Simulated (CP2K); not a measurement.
Crystal: Al2O3.

```
CELL_PARAMETERS angstrom
5.25244 0.00000 0.00000
3.06136 4.26804 0.00000
3.06136 1.57161 3.96815
ATOMIC_POSITIONS crystal
Al 0.69320 0.69320 0.69320
Al 0.30680 0.30680 0.30680
Al 0.50000 0.50000 0.50000
Al 0.00000 0.00000 0.00000
O 0.10797 0.39604 0.72036
O 0.27964 0.89203 0.60396
O 0.60396 0.27964 0.89203
O 0.39604 0.72036 0.10797
O 0.72036 0.10797 0.39604
O 0.89203 0.60396 0.27964
```

Measurements of this composition are mostly on another form, of space group No. 167.

Base run:

| Item | Value |
| --- | --- |
| Program | CP2K 2026.2 |
| Functional | PBE |
| Potentials or basis | all electrons (GAPW); pob-TZVP-rev2 basis |
| Density cutoff | 6803 eV |
| k mesh | 5 × 5 × 5 |
| Occupations | fermi-dirac, width 0.05 eV |
| Spin | no spin polarisation |

Its results: band gap on the k mesh 6.08 eV, indirect (least direct gap 6.10 eV); pressure 8.5 GPa; largest force 0.301 eV/Å.

Question: The run is repeated on the same cell with these changes: potentials or basis from all electrons (GAPW); pob-TZVP-rev2 basis to all electrons (GAPW); pob-DZVP-rev2 basis; basis sets from Al pob-TZVP-rev2, O pob-TZVP-rev2 to Al pob-DZVP-rev2, O pob-DZVP-rev2. What comes out?

Answer: Band gap on the k mesh 6.41 eV, indirect (least direct gap 6.43 eV); pressure 14.4 GPa; largest force 0.438 eV/Å.

Caveats: an odd mesh through Γ misses points on the zone boundary, where band edges often lie; the basis of atomic orbitals isn't converged, which shifts pressures, moduli and gaps.

Time and hardware: of two timed runs behind this (PBE single point; inputs of 10 atoms), the shorter took 1.9 min of wall time and the longer 2.3 min, on one thread of Arm Neoverse V1. Launch command: `OMP_NUM_THREADS=1 cp2k.psmp -i al2o3_scf.inp -o al2o3_scf.out`. The hosts were shared, so the times are rough.
